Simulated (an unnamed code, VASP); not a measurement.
## Two plane-wave programs on TlCl

Contents of INCAR:

```
PREC = Accurate ; ENCUT = 520
EDIFF = 1E-7 ; ISMEAR = 0
SIGMA = 0.05 ; LREAL = F
LASPH = T ; NELM = 60
ALGO = Normal ; ISIF = 2
LWAVE = F ; LCHARG = F
GGA = PE ; IVDW = 12
NBANDS = 17
```

Contents of KPOINTS:

```
regular mesh
0
Gamma
  8 8 8
```

POSCAR

```
TlCl
1.0
    3.8340000000      0.0000000000      0.0000000000
    0.0000000000      3.8340000000      0.0000000000
    0.0000000000      0.0000000000      3.8340000000
Tl Cl
1 1
Direct
    0.0000000000      0.0000000000      0.0000000000
    0.4868236441      0.4868236441      0.4868236441
```

Input for the unnamed code:

```yaml
crystal:
  lattice:
    - [3.834, 0.0, 0.0]
    - [0.0, 3.834, 0.0]
    - [0.0, 0.0, 3.834]
  atoms:
    - { symbol: Tl, position: [0.0, 0.0, 0.0] }
    - { symbol: Cl, position: [0.4868236441, 0.4868236441, 0.4868236441] }
basis:
  ecutwfc: 420
kpoints:
  mp_grid: { grid: [8, 8, 8] }
hamiltonian:
  xc: pbe
  dispersion: d3bj
scf:
  occupations: { method: gaussian, width: 0.05 }
output:
  forces: true
  stress: true
  eigenvalues: true
```

Change from the starting cell: all Cl atoms moved +0.087 Å, as atom 2 towards its neighbour atom 1 (Tl) at 3.320 Å.

Alike in both runs: task single point; functional PBE; dispersion D3(BJ); k mesh 8 × 8 × 8; occupations gaussian, width 0.05 eV; no spin polarisation.

```csv
,VASP,unnamed code
version,VASP 6.6.1,unnamed code
potentials or method,"VASP PAW PBE potentials, release 64 (Tl_d, Cl)","scalar-relativistic, plane waves, PAW"
plane-wave cutoff (eV),520,420
valence electrons in the cell,20,20
```

|  | VASP | unnamed code | unnamed code less VASP |
| --- | --- | --- | --- |
| gap on the k mesh at the Fermi level (eV) | 2.09 | 2.09 | -0.007 |
| least direct gap on the mesh (eV) | 2.09 | 2.09 | -0.007 |
| pressure (GPa) | 0.3 | 0.4 | +0.08 |
| rms of the force components (eV/Å) | 0.018 | 0.018 | +0.0001 |

Atom by atom the forces differ by 0.000 eV/Å (rms over components). The unnamed code warned: «dispersion_switch_in_reach».

Caveats: spin-orbit coupling is left out, which as a rule narrows the gap of such compounds by several tenths of an eV. A k mesh can miss the band edges.
